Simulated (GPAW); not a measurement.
A run of GPAW 26.7.0 is set up as follows.

run.py

```python
from ase import Atoms
from ase.eos import EquationOfState
from ase.io import Trajectory
from ase.units import GPa
from gpaw import GPAW, PW

atoms = Atoms(['Ge', 'Ge', 'Ge', 'Ge'],
              cell=[[0.0, 2.88574, 5.115665],
                    [2.630497, 0.0, 5.115665],
                    [2.630497, 2.88574, 0.0]],
              scaled_positions=[[0.72649, 0.27351, 0.72649],
                                [0.27351, 0.72649, 0.27351],
                                [0.218133, 0.218133, 0.781867],
                                [0.781867, 0.781867, 0.218133]],
              pbc=True)

traj = Trajectory('eos.traj', 'w')
volumes, energies = [], []
for x in [0.94, 0.96, 0.98, 1.0, 1.02, 1.04, 1.06]:
    a = atoms.copy()
    a.set_cell(atoms.cell * x**(1 / 3), scale_atoms=True)
    calc = GPAW(mode=PW(600),
                xc='LDA',
                kpts={'size': (6, 6, 6), 'gamma': True},
                occupations={'name': 'fermi-dirac', 'width': 0.05},
                nbands=18,
                convergence={'density': 1e-05, 'energy': 1e-05},
                maxiter=150,
                txt=f'eos-{x:.2f}.txt')
    a.calc = calc
    energies.append(a.get_potential_energy(force_consistent=True))
    volumes.append(a.get_volume())
    p = -a.get_stress()[:3].mean() / GPa
    calc.write(f'eos-{x:.2f}.gpw')
    traj.write(a)
    print(f'{x:.2f} {volumes[-1]:10.4f} A^3 {energies[-1]:14.6f} eV {p:9.3f} GPa', flush=True)

v0, e0, B = EquationOfState(volumes, energies, eos='birchmurnaghan').fit()
print(f'V0 = {v0:.4f} A^3, E0 = {e0:.6f} eV, B0 = {B / GPa:.2f} GPa')
```

Potentials or basis: the program's PAW data sets (release 1.2.1) made for this functional, pw.

The run is started by

```console
$ OMP_NUM_THREADS=1 python run.py
```

(1) Estimate the bulk modulus at fixed shape and positions.

(2) Estimate the equilibrium volume.

## Answers

(1) 83 GPa (rough).

(2) 18.08 Å³/atom (rough: see the caveat).

Caveat: the minimum lies near or beyond the end of the volumes run; the cell was scaled at fixed shape and fractional positions, which overstates the stiffness of a crystal with free parameters, most of all of layers and chains; the program warned that so skewed a cell can give wrong results.

Run time: the LDA equation of state behind this (4 atoms in its input) took 7.8 min on one thread of Arm Neoverse V1. The host was shared with other jobs.
